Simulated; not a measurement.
# LiO under changes of volume

One of the cells (8.175 Å³/atom); the others are scaled copies at fixed shape and fractional positions:

```
O Li
1.0
     2.53812    0.00000    0.00000
     0.00000    2.53812    0.00000
     0.00000    0.00000    2.53812
O Li
1 1
Direct
  0.00000 0.00000 0.00000
  0.50000 0.50000 0.50000
```

The cell comes from a database or a generator and needn't be the stable form of this composition.

| Property | Result |
| --- | --- |
| Program | unnamed code |
| Functional | r2SCAN |
| Potentials or basis | all-electron LAPW, scalar-relativistic |
| Cutoff | 238 eV (chosen from the basis error) |
| Basis error allowed | 0.001 eV/atom |
| k mesh | 10 × 10 × 10 |
| Occupations | fermi-dirac, width 0.05 eV |
| Spin | no spin polarisation |

```tsv
volume (Å³/atom)	energy over the lowest point (meV/atom)	pressure (GPa)
7.685	0.00	-3.0
7.848	4.04	-4.7
8.012	9.77	-6.3
8.175	17.00	-7.7
8.339	25.56	-8.9
8.502	?	?
8.666	46.11	-11.0
```

What does the run at 8.502 Å³/atom give?

Energy over the lowest point 35.30 meV/atom; pressure -10.0 GPa.

Worked out: A Birch-Murnaghan fit of order 3 (a polynomial in V^(-2/3)) to the other rows has no minimum within the range. It gives 35.28 meV/atom at 8.502 Å³/atom, against the run's 35.30, and -dE/dV = -10.1 GPa, against -10.0.

Energies are extrapolated to zero smearing.

Caveats: an odd number of electrons without spin polarisation forces a metal; a magnetic or distorted state may lie lower.

Timing: 7 timed runs behind this (r2SCAN single point; inputs of 2 atoms) took 5.1 to 5.2 s of wall time each (median 5.1 s), on one thread of Arm Neoverse V1. Launch command: `dft run input.yaml --threads 1 --pin off --max-ram 3072MiB --backend cpu --events-out ev --progress --plain --runs-dir out`. The hosts were shared, and the program was a development build.
